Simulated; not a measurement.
Runs of the program on NiSe (Sederholmite). It takes space group P6_3/mmc (No. 194, hexagonal). Conventional cell: a = 3.661 Å, b = 3.661 Å, c = 5.356 Å, α = 90.00°, β = 90.00°, γ = 120.00°. Se (site symmetry -6m2) has 6 Ni at 2.50 Å as nearest neighbours. Ni (site symmetry -3m) is surrounded by 6 Se at 2.50 Å and 2 Ni at 2.68 Å.

```tsv
task	level	cell	smearing	gap on the mesh (eV)	pressure (GPa)	moment (μB)
single point	PBE	as given	gaussian 0.015 eV	none	-0.2	0.00
single point	PBE	as given	gaussian 0.013 eV	none	-0.2	(a)
single point	PBE	as given	gaussian 0.018 eV	none	-0.2	0.00
single point	PBE	as given	gaussian 0.014 eV	none	-0.2	0.00
single point	PBE	as given	gaussian 0.012 eV	none	-0.2	0.04
single point	PBE	as given	gaussian 0.02 eV	none	-0.2	0.00
relaxation of cell and atoms	BLYP	relaxed	fermi-dirac 0.05 eV	none	0.0	0.00
single point	PBE	as given	gaussian 0.016 eV	none	-0.2	0.00
```

Alike in all rows: potentials or basis built-in PAW; spin collinear, ferromagnetic start; k mesh 8 × 8 × 5; cutoff (eV) 420.

Q: Fill in the values left out.

A: (a) 0.03.

Caveats: the starting moments weren't kept; the plane-wave basis is chosen anew once the cell has moved, so the energies of steps on either side of that aren't comparable (some runs); the PAW data sets come from PBE, with cores solved anew for the run's functional, which leaves a small shift of forces and pressure (some runs).

A k mesh can miss the band edges, and the runs leave out spin-orbit coupling on Se.

A gap of «none» marks a metal or a gap under the smearing width.

Wall-clock times with 4 atoms in the input: BLYP cell relaxation, 24 s; PBE single point (7 runs), 29 to 78 s each. They ran on 2 threads of Arm Neoverse V1 or Intel Xeon Platinum 8488C (Sapphire Rapids). Launch command: `dft run input.yaml --threads 2 --pin off --max-ram 5632MiB --backend cpu --events-out ev --progress --plain --runs-dir out`. Each time covers all that its run computed. The hosts were shared with other jobs. The program was a development build.
